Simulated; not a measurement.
# Settings compared: CaSi2Ni2

Input:

```yaml
crystal:
  lattice:
    - [0.0, 3.951851, 0.0]
    - [3.951851, 0.0, 0.0]
    - [1.975925, 1.975925, -4.793366]
  atoms:
    - { symbol: Ni, position: [0.25, 0.75, 0.5] }
    - { symbol: Ni, position: [0.75, 0.25, 0.5] }
    - { symbol: Si, position: [0.3711, 0.3711, 0.2578] }
    - { symbol: Si, position: [0.6289, 0.6289, 0.7422] }
    - { symbol: Ca, position: [0.0, 0.0, 0.0] }
  symmetry: { tolerance: 0.0003 }
kpoints:
  mp_grid: { grid: [5, 5, 5], shift: [0, 0, 0] }
magnetization:
  spin_polarized: false
scf:
  occupations: { method: fermi_dirac }
hamiltonian:
  pseudopotentials: { kind: paw }
  xc: pbe
basis:
  ecutwfc: 420
output:
  forces: true
  stress: true
  eigenvalues: true
relax:
  max_steps: 40
  cell: {}
```

Launch command:

```bash
dft run input.yaml --threads 1 --pin off --max-ram 2560MiB --backend cpu --events-out ev --progress --plain --runs-dir out
```

Origin of the cell: a database entry, scaled a little.

The smearing width isn't typed, so it takes its default of 0.1 eV.

Output of this run (shortened):

```
Pseudopotentials: kind: paw
Pseudopotential: Ni, paw, valence charge 18, recommended cutoff 420 eV (normal), Ni.paw
Pseudopotential: Si, paw, valence charge 4, recommended cutoff 420 eV (normal), Si.paw
Pseudopotential: Ca, paw, valence charge 10, recommended cutoff 420 eV (normal), Ca.paw
Functional definition: PBE
  exchange = pbe_x(kappa = kappa, mu = beta*pi^2/3)
  correlation = pbe_c(beta = beta)
Crystal: 5 atoms, lattice volume = 74.859 Å³
Basis set: ecut = 420 eV, 1493 PW (Γ), exchange–correlation on 54×54×80 points (8 copies of the dense FFT grid, shifted against one another)
Bands: 33, of which v1, the nominal top of the filled ones, is band 27 counted from 1 (26 counted from 0)
Symmetry: 16 space group operations
Space group: I4/mmm (ITA 139), of the structure as read, at distance tolerance 1.3e-3 Å
[… 7 lines left out …]
Initial density: superposition of atomic densities (neutral atoms: chi_scale 0, normalization atom), corrected by the library's trained network
Functional: x = pbe(κ = 0.804, μ = 0.219515), c = pbe(β = 0.066725)
SCF iter   1: F=—  HF=-14771.174495 eV  Δρ=2.27e-3  dr2=2.14e-3
SCF iter   2: F=—  HF=-14771.174593 eV  Δρ=1.64e-3  dr2=1.85e-3
SCF iter   3: F=—  HF=-14771.174465 eV  Δρ=6.35e-4  dr2=4.57e-4
SCF iter   4: F=—  HF=-14771.174408 eV  Δρ=1.31e-4  dr2=3.01e-5
SCF iter   5: F=—  HF=-14771.174411 eV  Δρ=9.47e-5  dr2=5.45e-6
SCF iter   6: F=—  HF=-14771.174410 eV  Δρ=3.91e-5  dr2=9.60e-7
SCF iter   7: F=—  HF=-14771.174410 eV  Δρ=1.18e-5  dr2=1.00e-7
SCF iter   8: F=-14771.174410 eV  HF=-14771.174410 eV  Δρ=1.78e-6  dr2=1.88e-9
relax step   1: F+E_penalty+E_count = -14771.174410 eV  Δ(F+E_penalty+E_count) = +0.000e0 eV  max|allowed force component| = 6.269e-2 eV/Å  Δτ_max = 0.0000 Å  P = +3.690 GPa  Ω = 74.859 Å³  ( […]
relax step   2: F+E_penalty+E_count = -14771.198212 eV  Δ(F+E_penalty+E_count) = -2.380e-2 eV  max|allowed force component| = 6.037e-2 eV/Å  Δτ_max = 0.0080 Å  P = +1.017 GPa  Ω = 76.586 Å³ […]
relax step   3: F+E_penalty+E_count = -14771.200168 eV  Δ(F+E_penalty+E_count) = -1.956e-3 eV  max|allowed force component| = 2.537e-2 eV/Å  Δτ_max = 0.0004 Å  P = +0.089 GPa  Ω = 77.202 Å³ […]
relax step   4: F+E_penalty+E_count = -14771.200209 eV  Δ(F+E_penalty+E_count) = -4.167e-5 eV  max|allowed force component| = 1.016e-2 eV/Å  Δτ_max = 0.0010 Å  P = +0.004 GPa  Ω = 77.244 Å³ […]
relax step   5: F+E_penalty+E_count = -14771.200220 eV  Δ(F+E_penalty+E_count) = -1.110e-5 eV  max|allowed force component| = 3.021e-5 eV/Å  Δτ_max = 0.0009 Å  P = -0.001 GPa  Ω = 77.235 Å³ […]
relax step   6: F+E_penalty+E_count = -14771.200699 eV  Δ(F+E_penalty+E_count) = -4.784e-4 eV  max|allowed force component| = 1.807e-4 eV/Å  Δτ_max = 0.0000 Å  P = +0.003 GPa  Ω = 77.235 Å³  stress off target by 2.85e-3 GPa […]
SCF 6 converged in 6 iterations: F = -14771.200699 eV  dr2 = 1.90e-11
basis re-selected at this cell: Δ(F+E_penalty+E_count) = -4.784e-4 eV, ΔP = +0.003 GPa vs the last step (what re-selecting the basis moved, of the pressure what is left beyond the Pulay corre […]
SCF converged after 6 iterations
Free energy (F): -14771.200699 eV
Harris-Foulkes:  -14771.200699 eV  (|F-HF|=0.00e0)
Internal energy: -14771.107706 eV  (E = F + TS)
E sigma→0 (E₀):  -14771.154202 eV
Entropy (-TS):   -0.092993 eV (-18.599 meV/atom)
Fermi energy:    11.562345 eV
--- Per-component energies (eV) ---
  E_band       = -857.512758
  E_kinetic    = 931.293460
  E_local      = -10587.071659  (includes V_loc(G=0)·N_el)
  E_nonlocal   = 1385.994551
  E_hartree    = 4512.247312
  E_xc         = -420.516093
  E_vxc        = -487.823518  (∫ρ·V_xc dr)
  E_paw        = -5145.396473  (= ΣΔE_a)
  E_vpaw       = -1124.401251  (= ΣTr[D̂ρ^β])
  E_aug_tail   = 0.001072  (compensation charges beyond the density's cutoff)
  E_ewald      = -5447.659877
  E_smearing   = -0.092993  (= −TS)
  Σ components = -14771.200699   (vs F -14771.200699, Δ=0.00e0)
--- Forces (eV/Å), atoms counted from 1 ---
  atom   1  Ni     0.000000    -0.000000     0.000000
  atom   2  Ni    -0.000000     0.000000    -0.000000
  atom   3  Si    -0.000000    -0.000000    -0.000181
  atom   4  Si     0.000000     0.000000     0.000181
  atom   5  Ca     0.000000     0.000000     0.000000
  max |Σ_I F_I| component: 8.13e-19 eV/Å
--- Stress (GPa, compression-positive) ---
        0.002849       0.000000      -0.000000
        0.000000       0.002849      -0.000000
       -0.000000      -0.000000       0.001879
  P = ⅓ Tr σ = 0.0025 GPa (0.025 kbar)
--- Relaxed structure (5 steps of the walk, 5 accepted, 1 SCFs on fresh bases) ---
  F+E_penalty+E_count = -14771.200699 eV   max|allowed force component| = 1.807e-4 eV/Å   (the final SCF, on the basis selected at the relaxed cell)
  cell:  # Å, volume = 77.2346 Å³
    - [-5.427e-15, 3.990292, -2.081e-7]
    - [3.990292, -5.427e-15, -2.081e-7]
    - [1.995146, 1.995146, -4.850677]
  atoms:
    - { symbol: Ni, position: [0.250000, 0.750000, 0.500000] }
    - { symbol: Ni, position: [0.750000, 0.250000, 0.500000] }
    - { symbol: Si, position: [0.370430, 0.370430, 0.259141] }
    - { symbol: Si, position: [0.629570, 0.629570, 0.740859] }
    - { symbol: Ca, position: [0.0, 0.0, 0.0] }
```

The same input was run again with these changes:

1. `kpoints.mp_grid.grid` [5, 5, 5] → [6, 6, 6]; `relax.f_tol` default → 0.001; `relax.max_displacement` default → 0.05
2. `hamiltonian.hubbard` default → { sites: [{ species: Ni, l: d, u_eff: 8.0 }], double_counting: fll }; `hamiltonian.xc` pbe → r2scan
3. `relax.f_tol` default → 0.1; `relax.max_displacement` default → 0.3
4. `scf.convergence.dr2_threshold` default → 1.0e-09; `scf.occupations.method` fermi_dirac → tetrahedron_uncorrected; `scf.initial_density.chi_scale` default → 0.0

```tsv
run	end	SCF iterations	volume (Å³/atom)	max force component (eV/Å)	moment (μB)	ΔE(σ→0) (meV/atom)
base	converged	38	15.45	0.000	–	0
1	converged	38	15.46	0.000	–	-1.45
2	converged	47	15.11	0.001	–	–
3	converged	32	15.45	0.010	–	0.00
4	converged	47	15.45	0.002	–	33.74
```

Energies are compared only where functional, datasets, charge and starting cell are the same.

Caveats of the base run: no spin polarisation, so a magnetic state may lie lower; the k mesh is coarse if the cell is a metal; the relaxation held the start's symmetry, so the end may be a saddle point.

Run 2: the cutoff lies below the datasets' advice.
Run 4: forces and stress under tetrahedra may miss the slope of the energy.

The base run ran for 19 s on 1 thread of Arm Neoverse V1, with other jobs on the host, peak memory 0.36 GiB, from the program's own first density.
